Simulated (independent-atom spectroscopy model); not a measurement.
Simulated survey. Each area is atoms × Dirac-Hartree-Slater cross section × dipole angular factor (unpolarised light) × TPP-2M mean free path, with flat transmission and tabulated elemental binding energies, so there are no chemical shifts. The TPP-2M gap parameter is set to 0, which shortens the paths if the solid is an insulator. Listed are full shells bound by more than 14 eV, with kinetic energy above 150 eV and area above 1 % of the strongest (a doublet is listed only if both partners pass the cuts on binding and kinetic energy, and then whole if its stronger partner passes 1 %); Auger lines and the 2s levels of N, O and F are left out, and shallow levels are bands in real solids. Conditions: photon energy 1486.7 eV, 45° between source and analyser; density 7.538 g/cm³.

Task: Every element of the compound shows at least one peak. Which elements are present, and in what ratio?

```csv
binding energy (eV),relative intensity
18.1,12.7
20.7,9.1
37.2,7.8
66.3,3.8
83.3,10.1
106.4,3.9
136.9,100.0
141.7,78.4
147.0,3.8
412.2,85.4
434.3,58.3
512.1,36.2
519.8,18.6
532.0,45.9
626.7,17.6
643.5,34.5
761.9,10.3
891.8,7.8
```

In this model the signal per atom, relative to the largest, is 1.00 for the peak at 136.9, 0.362 for the peak at 512.1, 0.153 for the peak at 532.0.

Result: VPbO₃. Assignments: 18.1 Pb 5d5/2, 20.7 Pb 5d3/2, 37.2 V 3p, 66.3 V 3s, 83.3 Pb 5p3/2, 106.4 Pb 5p1/2, 136.9 Pb 4f7/2, 141.7 Pb 4f5/2, 147.0 Pb 5s, 412.2 Pb 4d5/2, 434.3 Pb 4d3/2, 512.1 V 2p3/2, 519.8 V 2p1/2, 532.0 O 1s, 626.7 V 2s, 643.5 Pb 4p3/2, 761.9 Pb 4p1/2, 891.8 Pb 4s. Intensity over signal per atom gives Pb 100.0/1.00 ≈ 100, V 36.2/0.362 ≈ 100, O 45.9/0.153 ≈ 300, in the ratio 1 : 1 : 3.
